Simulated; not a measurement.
# LaF3: a ladder of calculations

Cell of run 1: a computed structure from the Materials Project (it need not be an observed phase), taken as it stands.

```cif
data_LaF3
_symmetry_space_group_name_H-M 'P-3c1'
_symmetry_Int_Tables_number 165
_cell_length_a 7.1672
_cell_length_b 7.1672
_cell_length_c 7.3318
_cell_angle_alpha 90.000
_cell_angle_beta 90.000
_cell_angle_gamma 120.000
loop_
_atom_site_label
_atom_site_type_symbol
_atom_site_symmetry_multiplicity
_atom_site_Wyckoff_symbol
_atom_site_fract_x
_atom_site_fract_y
_atom_site_fract_z
La La 6 f 0.3418 0.3418 0.7500
F7 F 2 a 0.0000 0.0000 0.7500
F9 F 4 d 0.3333 0.6667 0.8177
F13 F 12 g 0.3119 0.9440 0.5814
```

One atom of each set is listed.

All runs are DFT with the program (plane waves and PAW, scalar-relativistic unless spin–orbit coupling is named, Γ-centred meshes, Fermi–Dirac smearing where given) in this cell.

Run 1: PBE, atoms as given; 420 eV, 4×4×3 k-points, smearing 0.02 eV.
Run 2: r2SCAN, atoms as given; 500 eV, 4×4×3 k-points, smearing 0.02 eV.
Run 3: PBE with spin–orbit coupling, atoms as given; 420 eV, 4×4×3 k-points, smearing 0.02 eV.

```
run   La V_zz (η)   F7 V_zz (η)   F9 V_zz (η)  F13 V_zz (η)
  1  -3.25 (0.86)  -2.48 (0.00)  -3.42 (0.00)  -2.06 (0.42)
  2             ?             ?             ?             ?
  3  -3.26 (0.86)  -2.48 (0.00)  -3.43 (0.00)  -2.06 (0.42)
```

V_zz in 10²¹ V/m².

Problem. Estimate the row of run 2.

Solution. La: -3.38 (0.82); F7: -1.99 (0.00); F9: -3.10 (0.00); F13: -1.82 (0.33). It lies nearest to run 1, from whose tensors on these sites it differs by 0.49 at most (largest principal value of the difference, on F7). Taken one at a time, the functional (r2SCAN with its higher cutoff) moves the tensors on these sites by up to 0.49 (largest principal value of the change, on F7), spin–orbit coupling by 0.01.

Timing: 3 timed runs behind this (inputs of 24 atoms) took 43 s to 10 min of wall time each, on one thread of Arm Neoverse V1. Launch command: `dft run input.yaml --threads 1 --pin off --max-ram 3072MiB --backend cpu --events-out ev --progress --plain --runs-dir out`. The hosts were shared with other jobs. The program was a development build.
